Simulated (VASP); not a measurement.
# Ga2AsP (R3m) in VASP: a series of runs

Runs on Ga2AsP. Level: PBEsol. Tasks: single point.

Everything below comes from runs of VASP 6.6.1. Logs are shortened: lines on timing, memory, paths and dates and some standing lists are left out, and cuts for length are marked.

**1. The structure**

Symmetry: R3m, No. 160, trigonal system. The conventional cell has a = 3.930 Å, b = 3.930 Å, c = 19.252 Å, α = 90.00°, β = 90.00°, γ = 120.00°. Around As (site symmetry 3m) lie 4 Ga at 2.42 to 2.45 Å. Ga (site symmetry 3m) is surrounded by 1 P at 2.36 Å and 3 As at 2.42 Å. Around Ga (site symmetry 3m) lie 3 P at 2.39 Å and 1 As at 2.45 Å. P (site symmetry 3m) is surrounded by 4 Ga at 2.36 to 2.39 Å.

The cell comes from a database or a generator and needn't be the stable form of this composition.

**2. Single point, PBEsol**

INCAR reads:

```
SYSTEM = Ga2AsP
PREC     = Accurate       ! precision mode
ENCUT    = 340            ! plane-wave cutoff, eV
EDIFF    = 1E-6           ! SCF threshold, eV
ISMEAR   = 0              ! smearing method
SIGMA    = 0.05           ! smearing width, eV
LREAL    = .FALSE.        ! projectors in reciprocal space
LASPH    = .TRUE.         ! aspherical terms in the spheres
NELM     = 100            ! most SCF steps
ALGO     = Normal         ! electronic algorithm
ISIF     = 2              ! what is computed and relaxed
LWAVE    = .FALSE.        ! write WAVECAR
LCHARG   = .FALSE.        ! write CHGCAR
GGA      = PS             ! functional
ADDGRID  = .FALSE.
```

KPOINTS reads:

```
regular mesh
0
G
  3 3 3
  0 0 0
```

POSCAR reads:

```
Ga2AsP
1.0
    1.9651094380      1.1345564630      6.4172648725
   -1.9651094380      1.1345564630      6.4172648725
    0.0000000000     -2.2691129260      6.4172648725
As Ga P
1 2 1
Direct
    0.8878140000      0.8587490000      0.8719230000
    0.5139120000      0.4620610000      0.5269520000
    0.0102050000      0.0016220000      0.0001780000
    0.3712030000      0.3707640000      0.3937200000
```

Potentials or basis: VASP PAW PBE potentials, release 64 (As, Ga_d, P).

Command:

```
> cat potpaw_PBE.64/As/POTCAR potpaw_PBE.64/Ga_d/POTCAR potpaw_PBE.64/P/POTCAR > POTCAR
> mpirun -np 1 vasp_std > vasp.out
```

OUTCAR:

```text
SYSTEM = Ga2AsP
   PREC = Accurate
   ENCUT = 340
   EDIFF = 1E-6
   ISMEAR = 0
   LREAL = .FALSE.
   LASPH = .TRUE.
   NELM = 100
   ISIF = 2
   GGA = PS

 Found     14 irreducible k-points:

 Following reciprocal coordinates:
            Coordinates               Weight
  0.000000  0.000000  0.000000      1.000000
  0.333333  0.000000  0.000000      2.000000
  0.000000  0.333333  0.000000      2.000000
  0.000000  0.000000  0.333333      2.000000
  0.333333  0.333333  0.000000      2.000000
 -0.333333 -0.000000 -0.333333      2.000000
   k-points           NKPTS =     14   k-points in BZ     NKDIM =     14   number of bands    NBANDS=     22
   number of dos      NEDOS =    301   number of ions     NIONS =      4
   total plane-waves  NPLWV =  74088
   dimension x,y,z NGX =    42 NGY =   42 NGZ =   42
   dimension x,y,z NGXF=    84 NGYF=   84 NGZF=   84
   ions per type =               1   2   1
   NGX,Y,Z   is equivalent  to a cutoff of  10.26, 10.26, 10.26 a.u.
   NGXF,Y,Z  is equivalent  to a cutoff of  20.52, 20.52, 20.52 a.u.
 SYSTEM =  Ga2AsP
   PREC   = accura    normal or accurate (medium, high low for compatibility)
   ISTART =      0    job   : 0-new  1-cont  2-samecut
   ICHARG =      2    charge: 1-file 2-atom 10-const
   ISPIN  =      1    spin polarized calculation?
   LNONCOLLINEAR =      F non collinear calculations
   LSORBIT =      F    spin-orbit coupling
   LASPH  =      T    aspherical Exc in radial PAW
   ENCUT  =  340.0 eV  24.99 Ry    5.00 a.u.  10.23 10.23 10.23*2*pi/ulx,y,z
   NELM   =    100;   NELMIN=  2; NELMDL= -5     # of ELM steps
   EDIFF  = 0.1E-05   stopping-criterion for ELM
   LREAL  =      F    real-space projection
   EDIFFG = 0.1E-04   stopping-criterion for IOM
   NSW    =      0    number of steps for IOM
   IBRION =     -1    ionic relax: 0-MD 1-quasi-New 2-CG
   NFREE  =      0    steps in history (QN), initial steepest desc. (CG)
   ISIF   =      2    stress and relaxation
   ISYM   =      2    0-nonsym 1-usesym 2-fastsym
   POTIM  = 0.5000    time-step for ionic-motion
   TEBEG  =    0.0;   TEEND  =   0.0 temperature during run
   PSTRESS=    0.0 pullay stress
   NELECT =      36.0000    total number of electrons
   NUPDOWN=      -1.0000    fix difference up-down
   EMIN   =  10.00;   EMAX   =-10.00  energy-range for DOS
   EFERMI =   0.00;   METHOD = LEGACY
   ISMEAR =     0;   SIGMA  =   0.05  broadening in eV -4-tet -1-fermi 0-gaus
   EFERMI_NEDOS =   21; number of points for ismear=-14 and -15
   IALGO  =     38    algorithm
   IMIX   =      4    mixing-type and parameters
     AMIX     =   0.40;   BMIX     =  1.00
     AMIX_MAG =   1.60;   BMIX_MAG =  1.00
  volume/ion in A,a.u.               =      21.46       144.83
  Fermi-wavevector in a.u.,A,eV,Ry     =   1.225381  2.315633 20.429929  1.501557
  Thomas-Fermi vector in A             =   2.360421
   LORBIT       =      0    0 simple, 1 ext, 2 COOP (PROOUT), +10 PAW based schemes
   GGA     = PS    functional components
   LHFCALC =     F    Hartree Fock is set to
   AEXX    =    0.0000 exact exchange contribution
   IVDW    =     0    specifies the selected vdW correction
   LEPSILON=     F    determine dielectric tensor
   LRPA    =     F    only Hartree local field effects (RPA)
 non-spin polarized calculation
 Gauss-broadening in eV      SIGMA  =   0.05
  energy-cutoff  :      340.00
  volume of cell :       85.84
 maximum number of plane-waves:      1232
 NGX is ok and might be reduce to    42
   NGX = 21   NGY = 21   NGZ = 21

 number of electron      35.9999999 magnetization

 Free energy of the ion-electron system (eV)
  ---------------------------------------------------
  ext. energy  EPLUGINS =         0.00000000
  ---------------------------------------------------
  free energy    TOTEN  =       -18.25645732 eV

  energy without entropy =      -18.25645732  energy(sigma->0) =      -18.25645732

 E-fermi :   4.6075     XC(G=0):  -9.8526

 val. band max:        4.3286233452   @ k =   0.0000   0.0000   0.0000
 cond. band min:       5.2481454507   @ k =   0.0000   0.0000   0.0000
 fundamental gap:      0.9195221055
 Fermi energy:         4.6075321540

 k-point     1 :       0.0000    0.0000    0.0000
  band No.  band energies     occupation
      1     -10.6438      2.00000
      2     -10.5673      2.00000
      3     -10.5474      2.00000
      4     -10.5120      2.00000
      5     -10.4920      2.00000
      6     -10.4812      2.00000
      7     -10.4627      2.00000
      8     -10.4563      2.00000
      9     -10.4158      2.00000
     10     -10.4094      2.00000
     11      -8.4759      2.00000
     12      -6.4833      2.00000
     13      -2.3605      2.00000
     14       2.9189      2.00000
     15       3.0554      2.00000
     16       4.0568      2.00000
     17       4.3231      2.00000
     18       4.3286      2.00000
     19       5.2481      0.00000
     20       5.3460      0.00000
     21       7.8123      0.00000
     22       7.8743      0.00000

 k-point     2 :       0.3333    0.0000    0.0000
  band No.  band energies     occupation
      1     -10.6597      2.00000
      2     -10.5890      2.00000
      3     -10.5296      2.00000
      4     -10.5085      2.00000
      5     -10.4858      2.00000
      6     -10.4724      2.00000
      7     -10.4626      2.00000
      8     -10.4572      2.00000
      9     -10.4246      2.00000
     10     -10.4027      2.00000
     11      -7.3093      2.00000
     12      -5.8617      2.00000
     13      -2.1940      2.00000
     14      -0.4545      2.00000
     15       0.1570      2.00000
     16       2.1413      2.00000
     17       2.4390      2.00000
     18       2.6167      2.00000
     19       6.2974      0.00000
     20       6.7064      0.00000
     21       8.0798      0.00000
     22       9.7328      0.00000

 k-point     3 :       0.0000    0.3333    0.0000
  band No.  band energies     occupation
      1     -10.6614      2.00000
      2     -10.5898      2.00000
      3     -10.5194      2.00000
      4     -10.5088      2.00000
      5     -10.4882      2.00000
      6     -10.4725      2.00000
      7     -10.4642      2.00000
      8     -10.4547      2.00000
      9     -10.4247      2.00000
     10     -10.4029      2.00000
     11      -7.2944      2.00000
     12      -5.8325      2.00000
     13      -2.2903      2.00000
     14      -0.5634      2.00000
     15       0.1371      2.00000
     16       2.1890      2.00000
     17       2.4741      2.00000
     18       2.6706      2.00000
     19       6.3886      0.00000
     20       6.8420      0.00000
     21       8.0323      0.00000
     22       9.8027      0.00000

 k-point     4 :       0.0000    0.0000    0.3333
  band No.  band energies     occupation
      1     -10.6638      2.00000
      2     -10.5853      2.00000
      3     -10.5400      2.00000
      4     -10.5087      2.00000
      5     -10.4885      2.00000
      6     -10.4685      2.00000
      7     -10.4649      2.00000
      8     -10.4506      2.00000
      9     -10.4193      2.00000
     10     -10.4063      2.00000
     11      -7.3278      2.00000
     12      -5.8320      2.00000
     13      -2.1894      2.00000
     14      -0.4561      2.00000
     15       0.1568      2.00000
     16       2.1192      2.00000
     17       2.4365      2.00000
     18       2.6211      2.00000
     19       6.3205      0.00000
     20       6.7400      0.00000
     21       8.0628      0.00000
     22       9.7908      0.00000

 k-point     5 :       0.3333    0.3333    0.0000
  band No.  band energies     occupation
      1     -10.6674      2.00000
      2     -10.5870      2.00000
      3     -10.5423      2.00000
      4     -10.5113      2.00000
      5     -10.4848      2.00000
      6     -10.4692      2.00000
      7     -10.4664      2.00000
      8     -10.4449      2.00000
      9     -10.4168      2.00000
     10     -10.4059      2.00000
     11      -7.2780      2.00000
     12      -5.9042      2.00000
     13      -2.1341      2.00000
     14      -1.1249      2.00000
     15       0.8718      2.00000
     16       1.7376      2.00000
     17       3.1498      2.00000
     18       3.4109      2.00000
     19       5.5908      0.00000
     20       5.9645      0.00000
     21       7.6039      0.00000
     22       8.7245      0.00000

 k-point     6 :      -0.3333   -0.0000   -0.3333
  band No.  band energies     occupation
      1     -10.6651      2.00000
      2     -10.5919      2.00000
      3     -10.5222      2.00000
      4     -10.5085      2.00000
      5     -10.4857      2.00000
      6     -10.4743      2.00000
      7     -10.4651      2.00000
      8     -10.4496      2.00000
      9     -10.4221      2.00000
     10     -10.4022      2.00000
     11      -7.2345      2.00000
     12      -5.9294      2.00000
     13      -2.1577      2.00000
     14      -1.2457      2.00000
     15       0.7905      2.00000
     16       1.8015      2.00000
     17       3.2628      2.00000
     18       3.3636      2.00000
     19       5.6725      0.00000
     20       6.0726      0.00000
     21       7.5369      0.00000
     22       8.8349      0.00000

 [... further k-points ...]

------------------------ aborting loop because EDIFF is reached ----------------------------------------

  FORCE on cell =-STRESS in cart. coord.  units (eV):
  Direction    XX          YY          ZZ          XY          YZ          ZX
  --------------------------------------------------------------------------------------
  -------------------------------------------------------------------------------------
  Total        1.8065983      0.9069622     -1.4772441     -0.5030293     -0.1999991      0.3704244
  in kB       33.7177135     16.9272220    -27.5707628     -9.3883620     -3.7327131      6.9134706
  external PRESSURE =       7.6913909 kB  Pullay stress =       0.0000000 kB

 VOLUME and BASIS-vectors are now :
 -----------------------------------------------------------------------------
  energy-cutoff  :      340.00
  volume of cell :       85.84
      direct lattice vectors                 reciprocal lattice vectors
     1.965109438  1.134556463  6.417264872     0.254438756  0.146900284  0.051943209
    -1.965109438  1.134556463  6.417264872    -0.254438756  0.146900284  0.051943209
     0.000000000 -2.269112926  6.417264872     0.000000000 -0.293800568  0.051943209

 POSITION                                       TOTAL-FORCE (eV/Angst)
 -----------------------------------------------------------------------------------
      0.05712      0.00308     16.80352         0.596884     -0.974746      1.091771
      0.10189     -0.08842      9.64467        -0.662163      0.966973     -0.644925
      0.01687      0.01301      0.07704        -0.109896     -0.563391     -0.179560
      0.00086     -0.05159      7.28800         0.175175      0.571164     -0.267286
 -----------------------------------------------------------------------------------
    total drift:                               -0.000031     -0.000049     -0.000347

  FREE ENERGIE OF THE ION-ELECTRON SYSTEM (eV)
  ---------------------------------------------------
  free  energy   TOTEN  =       -18.2564573186 eV

  energy  without entropy=      -18.2564573186  energy(sigma->0) =      -18.25645732
```

Run time: 97 s. Hardware: 1 thread of AMD EPYC, shared host; peak memory 0.21 GiB.

These settings aren't checked as converged: the numbers below hold their error.

What came out:

- Free energy: -18.2565 eV
- Pressure: 0.8 GPa
- Largest force: 1.581 eV/Å
- Band gap on the k mesh: 0.92 eV, direct

Caveat: the k mesh is coarse (spacing up to 0.62 Å⁻¹), so the values aren't converged; the cutoff is under 1.25 times the usual one of these potentials, so pressure, stress and relaxed cells hold a basis-set (Pulay) error; the PAW data sets were made with another functional, which shifts forces and pressure a little; an odd mesh through Γ misses points on the zone boundary, where band edges often lie.

**3. Single point, PBEsol**

Edit INCAR of step 2 so:

```diff
@@ -2,3 +2,3 @@
 PREC     = Accurate       ! precision mode
-ENCUT    = 340            ! plane-wave cutoff, eV
+ENCUT    = 400            ! plane-wave cutoff, eV
 EDIFF    = 1E-6           ! SCF threshold, eV
```

KPOINTS is that of step 2.

POSCAR reads:

```
Ga2AsP
1.0
    1.9651094380      1.1345564630      6.4172648725
   -1.9651094380      1.1345564630      6.4172648725
    0.0000000000     -2.2691129260      6.4172648725
As Ga P
1 2 1
Direct
    0.8750665300      0.8750665300      0.8750665300
    0.4975089600      0.4975089600      0.4975089600
    0.0024443000      0.0024443000      0.0024443000
    0.3749802200      0.3749802200      0.3749802200
```

Potentials or basis: VASP PAW PBE potentials, release 64 (As, Ga_d, P).

Command:

```
> cat potpaw_PBE.64/As/POTCAR potpaw_PBE.64/Ga_d/POTCAR potpaw_PBE.64/P/POTCAR > POTCAR
> mpirun -np 1 vasp_std > vasp.out
```

Wall time 96 s (1 thread of AMD EPYC, shared host); peak memory 0.27 GiB.

These settings aren't checked as converged: the numbers below hold their error.

What came out:

* Free energy: -18.3931 eV
* Pressure: 0.1 GPa
* Largest force: 0.072 eV/Å
* Band gap on the k mesh: 0.91 eV, direct

Caveat: the k mesh is coarse (spacing up to 0.62 Å⁻¹), so the values aren't converged; the PAW data sets were made with another functional, which shifts forces and pressure a little; an odd mesh through Γ misses points on the zone boundary, where band edges often lie.

**4. The reference run**

An earlier run on the cell as given: functional PBE; potentials or basis VASP PAW PBE potentials, release 64 (As, Ga_d, P); cutoff 520 eV; k mesh 8 × 8 × 8; occupations fermi-dirac, width 0.05 eV; no spin polarisation.

- Pressure: 2.7 GPa
- Largest force: 0.054 eV/Å
- Band gap on the k mesh: 0.99 eV, direct
